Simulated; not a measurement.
Polymorphs of Rb3Sb

These are results of DFT PBE, scalar-relativistic, plane waves, PAW, not measurements. All cells share a 420 eV cutoff and Γ-centred k meshes spaced at most about 0.3 Å⁻¹ (about 0.25 or finer for metals, 2π included). No spin polarisation.

Formation energies are uncorrected and refer to the elements' standard structures at the same level.

These are static total energies at zero pressure. Only the structures computed here compete, so a lower one can exist. These runs have no spin–orbit coupling, which can matter for Sb. Kohn–Sham gaps at this level usually fall short of measured ones. The missing spin–orbit coupling can work the other way here. The zero gap of R-3c may come from the functional, which often closes small gaps.

Invented guesses and database cells were relaxed alike, and ends that match in structure were merged. ΔE counts from the first row. Coordination counts Rb atoms around Sb (those within 1.25 times the shortest such distance or 1.15 times the sum of covalent radii; a plus sign parts nearer from farther groups). The ends were matched against large subsets of the Crystallography Open Database and the Materials Project, so a missing match doesn't prove that a structure is unreported.

```tsv
#	reached from	type and space group	atoms	Å³/atom	coordination	ΔE (meV/atom)	gap on mesh (eV)	in databases
1	a Materials Project cell	Na3As, P6_3/mmc (No. 194)	8	50.8	Sb 5+6	0	0.08	Materials Project
2	a Materials Project cell	BiF3 (D0_3), Fm-3m (No. 225)	4	45.0	Sb 8+6	33	0.42	Materials Project
3	A15 type (Pm-3n)	A15, Pm-3n (No. 223)	8	46.0	Sb 12	50	0.25	no match
4	anti-AlF3 type (R-3c)	anti-AlF3, R-3c (No. 167)	8	71.9	Sb 6	115	0.00	no match
5	CuAu3 type (Pm-3m)	Cu3Au (L1_2), Pm-3m (No. 221)	4	47.6	Sb 12	168	0.00	no match
```

The lowest: Space group P6_3/mmc (No. 194), hexagonal, a = 6.421 Å, c = 11.376 Å. Rb on a site of symmetry -6m2 has 3 Sb at 3.71 Å and 6 Rb at 4.18 Å; Rb on a site of symmetry 3m has 1 Sb at 3.76 Å, 1 Rb at 3.85 Å, 6 Rb at 4.14–4.18 Å and 3 Sb at 4.18 Å; Sb has 5 Rb at 3.71–3.76 Å and 6 Rb at 4.18 Å. Its energy over the elements is −0.366 eV/atom. A negative formation energy is needed for stability but isn't enough: competing phases decide. Materials Project cells can be hypothetical, and an observed structure of this formula, if there is one, may be missing.

```
CELL_PARAMETERS angstrom
6.42111 0.00000 0.00000
-3.21055 5.56084 0.00000
0.00000 0.00000 11.37551
ATOMIC_POSITIONS crystal
Rb 0.00000 0.00000 0.25000
Rb 0.00000 0.00000 0.75000
Rb 0.33333 0.66667 0.58060
Rb 0.66667 0.33333 0.08060
Rb 0.66667 0.33333 0.41940
Rb 0.33333 0.66667 0.91940
Sb 0.33333 0.66667 0.25000
Sb 0.66667 0.33333 0.75000
```

The second: Space group Fm-3m (No. 225), cubic, a = 8.964 Å. Rb on a site of symmetry m-3m is surrounded by 8 Rb at 3.88 Å and 6 Sb at 4.48 Å; around Rb on a site of symmetry -43m lie 4 Sb at 3.88 Å, 4 Rb at 3.88 Å and 6 Rb at 4.48 Å; Sb has 8 Rb at 3.88 Å and 6 Rb at 4.48 Å. Counting Rb atoms around Sb, the first has Sb 5+6 and the second has Sb 8+6. Shaken at random and relaxed again, row 5 came back. Cells without such a test can be saddle points.

```cif
data_structure
_symmetry_space_group_name_H-M 'P 1'
_symmetry_Int_Tables_number 1
_cell_length_a 6.3384
_cell_length_b 6.3384
_cell_length_c 6.3384
_cell_angle_alpha 60.000
_cell_angle_beta 60.000
_cell_angle_gamma 60.000
_cell_volume 180.06
loop_
_atom_site_label
_atom_site_type_symbol
_atom_site_fract_x
_atom_site_fract_y
_atom_site_fract_z
_atom_site_occupancy
Rb1 Rb 0.00000 0.00000 0.00000 1
Rb2 Rb 0.75000 0.75000 0.75000 1
Rb3 Rb 0.25000 0.25000 0.25000 1
Sb1 Sb 0.50000 0.50000 0.50000 1
```

Some types were kept out of the candidates beforehand, so the set may lack a known form.
